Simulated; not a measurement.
A plane-wave DFT run (scalar-relativistic PAW potentials unless the input names others): input and command.

```yaml
crystal:
  lattice:
    - [7.1676936716, -4.1465857272, 0.0]
    - [7.1676936716, 4.1465857272, 0.0]
    - [0.0, 0.0, 5.43719]
  atoms:
    - { symbol: Zr, position: [0.6666305, 0.6666305, 0.0] }
    - { symbol: Zr, position: [0.3333695, 0.3333695, 0.0] }
    - { symbol: Zr, position: [0.3333695, 0.3333695, 0.5] }
    - { symbol: Zr, position: [0.6666305, 0.6666305, 0.5] }
    - { symbol: Zr, position: [0.245161, 0.754839, 0.75] }
    - { symbol: Zr, position: [0.999862, 0.24533, 0.75] }
    - { symbol: Zr, position: [0.75467, 0.000138, 0.75] }
    - { symbol: Zr, position: [0.754839, 0.245161, 0.25] }
    - { symbol: Zr, position: [0.000138, 0.75467, 0.25] }
    - { symbol: Zr, position: [0.24533, 0.999862, 0.25] }
    - { symbol: Pt, position: [0.607193, 0.392807, 0.75] }
    - { symbol: Pt, position: [0.000231, 0.606803, 0.75] }
    - { symbol: Pt, position: [0.393197, 0.999769, 0.75] }
    - { symbol: Pt, position: [0.392807, 0.607193, 0.25] }
    - { symbol: Pt, position: [0.999769, 0.393197, 0.25] }
    - { symbol: Pt, position: [0.606803, 0.000231, 0.25] }
basis:
  ecutwfc: 500
kpoints:
  mp_grid: { grid: [6, 5, 9] }
hamiltonian:
  xc: r2scan
scf:
  occupations: { method: gaussian, width: 0.1 }
  max_iter: 100
output:
  forces: true
  eigenvalues: true
  stress: true
```

```bash
dft run input.yaml --threads 4 --pin off --max-ram 7168MiB --backend cpu --events-out ev --progress --plain --runs-dir out
```

Abridged log:
```
Basis set: ecut = 500 eV, 8139 PW (Γ), exchange–correlation on 256×256×160 points (64 copies of the dense FFT grid, shifted against one another)
Bands: 137, of which v1, the nominal top of the filled ones, is band 114 counted from 1 (113 counted from 0)
Symmetry: 4 space group operations
k-points: 80 of 270
SCF iter   1: F=—  HF=-117185.504101 eV  |F-HF|=—  |Δ(HF+E_count)|=         —  Δρ=1.67e-2  dr2=2.52e0  dr2_τ=3.07e-1  ethr=1.77e-3  ⟨swp⟩=4.0  Hψ=33662  notcnv=0  defer=9
SCF iter   2: F=—  HF=-117185.518008 eV  |F-HF|=—  |Δ(HF+E_count)|=   1.39e-2  Δρ=6.78e-3  dr2=2.28e-1  dr2_τ=7.41e-2  ethr=1.11e-3  ⟨swp⟩=2.8  Hψ=16612  notcnv=0  defer=895
SCF iter   3: F=—  HF=-117185.532435 eV  |F-HF|=—  |Δ(HF+E_count)|=   1.44e-2  Δρ=3.76e-3  dr2=7.76e-2  dr2_τ=2.48e-3  ethr=1.00e-4  ⟨swp⟩=1.6  Hψ=10319  notcnv=0  defer=895
SCF iter   4: F=—  HF=-117185.533410 eV  |F-HF|=—  |Δ(HF+E_count)|=   9.75e-4  Δρ=7.96e-4  dr2=3.90e-3  dr2_τ=2.31e-4  ethr=3.40e-5  ⟨swp⟩=2.0  Hψ=13968  notcnv=0  defer=895
SCF iter   5: F=—  HF=-117185.533813 eV  |F-HF|=—  |Δ(HF+E_count)|=   4.03e-4  Δρ=3.49e-4  dr2=9.67e-4  dr2_τ=9.42e-5  ethr=1.71e-6  ⟨swp⟩=2.0  Hψ=14102  notcnv=0  defer=895
SCF iter   6: F=—  HF=-117185.533777 eV  |F-HF|=—  |Δ(HF+E_count)|=   3.58e-5  Δρ=9.32e-5  dr2=6.33e-5  dr2_τ=5.82e-6  ethr=4.24e-7  ⟨swp⟩=2.0  Hψ=14100  notcnv=0  defer=895
SCF iter   7: F=—  HF=-117185.534024 eV  |F-HF|=—  |Δ(HF+E_count)|=   2.47e-4  Δρ=3.90e-5  dr2=9.02e-6  dr2_τ=6.41e-7  ethr=2.78e-8  ⟨swp⟩=2.0  Hψ=17726  notcnv=0  defer=895
SCF iter   8: F=—  HF=-117185.534024 eV  |F-HF|=—  |Δ(HF+E_count)|=   3.67e-7  Δρ=1.60e-5  dr2=1.45e-6  dr2_τ=2.18e-7  ethr=3.96e-9  ⟨swp⟩=2.0  Hψ=17270  notcnv=0  defer=895
SCF iter   9: F=—  HF=-117185.534024 eV  |F-HF|=—  |Δ(HF+E_count)|=   1.32e-7  Δρ=6.00e-6  dr2=1.81e-7  dr2_τ=2.43e-8  ethr=6.37e-10  ⟨swp⟩=2.0  Hψ=13806  notcnv=0  defer=895
SCF iter  10: F=-117185.534024 eV  HF=-117185.534024 eV  |F-HF|=3.67e-9  |Δ(HF+E_count)|=   2.52e-9  Δρ=1.95e-6  dr2=1.33e-8  dr2_τ=7.92e-10  ethr=4.39e-11  ⟨swp⟩=9.0  Hψ=36668  notcnv=0
SCF 1 converged in 10 iterations: F = -117185.534024 eV  dr2 = 1.33e-8
SCF converged after 10 iterations
Free energy (F): -117185.534024 eV
Harris-Foulkes:  -117185.534024 eV  (|F-HF|=3.67e-9)
Internal energy: -117185.463175 eV  (E = F + TS)
E sigma→0 (E₀):  -117185.498599 eV
Entropy (-TS):   -0.070849 eV (-4.428 meV/atom)
Fermi energy:    16.680247 eV
--- Forces (eV/Å), atoms counted from 1 ---
  atom   1  Zr     0.00363092     0.00056081    -0.00030251
  atom   2  Zr    -0.00363092    -0.00056081     0.00030251
  atom   3  Zr    -0.00363092    -0.00056081    -0.00030251
  atom   4  Zr     0.00363092     0.00056081     0.00030251
  atom   5  Zr     0.00012045    -0.13575892     0.00000000
  atom   6  Zr     0.12427447     0.06034898     0.00000000
  atom   7  Zr    -0.12512216     0.06131098     0.00000000
  atom   8  Zr    -0.00012045     0.13575892     0.00000000
  atom   9  Zr    -0.12427447    -0.06034898     0.00000000
  atom  10  Zr     0.12512216    -0.06131098     0.00000000
  atom  11  Pt     0.00114746     0.09242616     0.00000000
  atom  12  Pt    -0.07843862    -0.04300688     0.00000000
  atom  13  Pt     0.07724362    -0.04181347     0.00000000
  atom  14  Pt    -0.00114746    -0.09242616     0.00000000
  atom  15  Pt     0.07843862     0.04300688     0.00000000
  atom  16  Pt    -0.07724362     0.04181347     0.00000000
--- Stress (GPa, compression-positive) ---
       -1.960671       0.002396       0.000000
        0.002396      -2.110271       0.000000
        0.000000       0.000000      -3.025370
  P = ⅓ Tr σ = -2.3654 GPa (-23.654 kbar)
```

Question: Find the fault.

Answer: The fault is a mesh that breaks the symmetry (kpoints.mp_grid.grid: [6, 6, 8] → [6, 5, 9], the first being the value of the sound run). Setting it back cures it. The log, from which this was withheld above, says: «Warning: crystal.symmetry: narrowed to the stabiliser of the k-point mesh — unitary ops 8 → 4; excluded 4 operations that carry a point of the 6×5×9 mesh (shift [0, 0, 0]) off the mesh (the run samples exactly the mesh kpoints.mp_grid names, as under crystal.symmetry.detect: false, and its converged state has the mesh's symmetry, not the crystal's; ε∞ …» The run converged all the same, with an energy at zero smearing 1.32 meV/atom below the reference's, pressure -2.37 GPa, largest force 0.139 eV/Å, no gap on the mesh, so convergence alone doesn't show that an input is right. A reference run from the same start on usual settings converged with pressure -2.37 GPa, largest force 0.135 eV/Å, no gap on the mesh.

Time: 2.2 min on 4 threads of Arm Neoverse V1, on a shared host, peak memory 4.1 GiB.